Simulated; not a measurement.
A sound run on W (Im-3m), total moment held at 1.6 μB (DFT, PBE, PAW with the program's default frozen-core files, scalar-relativistic):

```yaml
crystal:
  lattice:
    - [-1.582345, 1.582345, 1.582345]
    - [1.582345, -1.582345, 1.582345]
    - [1.582345, 1.582345, -1.582345]
  atoms:
    - { symbol: W, position: [0.0, 0.0, 0.0], spin: 1.6 }
magnetization:
  spin_polarized: true
  initial_magnetization: 1.6
  spin_locking: { lock_magnetization: hard }
kpoints:
  mp_grid: { grid: [17, 17, 17] }
scf:
  occupations: { method: fermi_dirac, width: 0.03 }
  lower_state_search: "off"
hamiltonian:
  xc: pbe
  pseudopotentials: { kind: paw }
output:
  forces: true
  stress: true
  eigenvalues: true
```

It converged in 7 iterations. Site moments (μB): W 1.14. Cell moment 1.60 μB. Pressure 23.69 GPa.

The input is then changed, output keys apart:

```diff
+  max_iter: 75
+  hubbard: { sites: [{ species: W, l: f, u_eff: 4.0 }] }
```

Problem. How does the run end?

Solution. The program refused the input. The fault put in on purpose is a U on a shell that isn't there; the log may name another complaint first.
```
Error: inconsistent input (hamiltonian.hubbard.sites[].l, hamiltonian.hubbard.sites[].shell): hamiltonian.hubbard: the W pseudopotential carries no l=3 pseudo-atomic shell — pick an l its table provides
```
